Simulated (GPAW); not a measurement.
Crystal: Rh.

```xyz
2
Lattice="2.7310 0.0000 0.0000 -1.3655 2.3651 0.0000 0.0000 0.0000 4.4285" Properties=species:S:1:pos:R:3 pbc="T T T"
Rh    0.0000    1.5767    1.1071
Rh    1.3655    0.7884    3.3214
```

This isn't the form of Rh at room conditions, which is fcc.

- Program: GPAW 26.7.0
- Task: relaxation of cell and atoms
- Functional: PBEsol
- Potentials or basis: PAW data sets generated in the run's folder for this functional
- Cutoff: 600 eV
- Basis: pw
- k mesh: 8 × 8 × 5
- Occupations: fermi-dirac, width 0.05 eV
- Spin: no spin polarisation

At the start: pressure -11.2 GPa; volume 14.30 Å³/atom.

**Question.** How do energy, volume and symmetry change on relaxing?

**Answer.** Over 7 steps the energy falls by 23.7 meV/atom and the volume is 13.69 Å³/atom (-4.3 %); space group P6_3/mmc (No. 194, to 0.05 Å).

The path:
```
step  energy change (eV)  largest force (eV/Å)  pressure (GPa)  volume (Å³)
   1              0.0000                0.0000          -11.18        28.60
   2             -0.0339                0.0001           -6.05        28.00
   3             -0.0470                0.0000            0.57        27.32
   4             -0.0471                0.0000            0.07        27.37
   5             -0.0473                0.0000           -0.16        27.39
   6             -0.0473                0.0000           -0.15        27.39
   7             -0.0474                0.0000           -0.04        27.38
```

Final structure:
```yaml
crystal:
  lattice:
    - [2.69949, 0.00000, 0.00000]
    - [-1.34975, 2.33783, 0.00000]
    - [0.00000, 0.00000, 4.33914]
  atoms:
    - { symbol: Rh, position: [0.33333, 0.66667, 0.25000] }
    - { symbol: Rh, position: [0.66667, 0.33333, 0.75000] }
```

Caveat: the real-space grid changes only in steps as the cell moves.

Timing: the PBEsol cell relaxation behind this (2 atoms in its input) took 66 s of wall time on one thread of Intel Xeon Platinum 8488C (Sapphire Rapids). The host was shared, so the time is rough.
